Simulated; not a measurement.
Relaxed (110) slab cut from ZnSe (space group F-43m (No. 216)); the slab's formula is ZnSe, its outer planes ZnSe (top) and ZnSe (bottom):

```
CELL_PARAMETERS angstrom
4.05297 0.00000 0.00000
0.00000 5.73176 0.00000
0.00000 0.00000 25.13242
ATOMIC_POSITIONS crystal
Zn 0.50000 0.55609 0.31795
Se 0.00000 0.75360 0.29161
Zn 0.00000 0.98184 0.37443
Se 0.50000 0.23398 0.38048
Zn 0.50000 0.48646 0.46167
Se 0.00000 0.73803 0.45807
Zn 0.00000 0.98646 0.53833
Se 0.50000 0.23803 0.54193
Zn 0.50000 0.48184 0.62557
Se 0.00000 0.73398 0.61952
Zn 0.00000 0.05609 0.68205
Se 0.50000 0.25360 0.70839
```

Method: DFT PBE, scalar-relativistic, plane waves, PAW. Settings: cutoff 420 eV, Γ-centred mesh 7×5×1 on the computed 12-atom cell, Gaussian smearing of 0.05 eV; no spin polarisation. A dipole correction removes the field between periodic images along c.

The potential is the smooth part; its values at the atoms depend on the PAW datasets.

Problem. How does the plane-averaged electrostatic potential energy of an electron run along c, counted from the top of the valence band?

Solution. (z (Å), V (eV)): (2.51, 5.69), (2.79, 5.69), (3.07, 5.69), (3.35, 5.69), (3.63, 5.69), (3.91, 5.69), (4.19, 5.69), (4.47, 5.69), (4.75, 5.68), (5.03, 5.66), (5.31, 5.63), (5.58, 5.54), (5.86, 5.36), (6.14, 4.93), (6.42, 3.89), (6.70, 2.20), (6.98, 1.03), (7.26, -0.39), (7.54, -1.98), (7.82, -2.87), (8.10, -2.25), (8.38, -0.82), (8.66, -0.86), (8.94, -2.35), (9.22, -3.61), (9.49, -3.76), (9.77, -2.81), (10.05, -1.07), (10.33, 1.00), (10.61, 1.57), (10.89, -0.30), (11.17, -2.22), (11.45, -3.36), (11.73, -3.39), (12.01, -2.21), (12.29, 0.02), (12.57, 1.63), (12.85, 0.02), (13.12, -2.21), (13.40, -3.39), (13.68, -3.36), (13.96, -2.22), (14.24, -0.30), (14.52, 1.57), (14.80, 1.00), (15.08, -1.07), (15.36, -2.81), (15.64, -3.76), (15.92, -3.61), (16.20, -2.35), (16.48, -0.86), (16.75, -0.82), (17.03, -2.25), (17.31, -2.87), (17.59, -1.98), (17.87, -0.39), (18.15, 1.03), (18.43, 2.20), (18.71, 3.89), (18.99, 4.93), (19.27, 5.36), (19.55, 5.54), (19.83, 5.63), (20.11, 5.66), (20.39, 5.68), (20.66, 5.69), (20.94, 5.69), (21.22, 5.69), (21.50, 5.69), (21.78, 5.69), (22.06, 5.69), (22.34, 5.69), (22.62, 5.69)

The vacuum level lies 5.69 eV above the top of the valence band.

Cost: 1 run of about 9.9 core-minutes, on Intel Xeon Platinum 8259CL (Skylake/Cascade Lake) (shared hosts).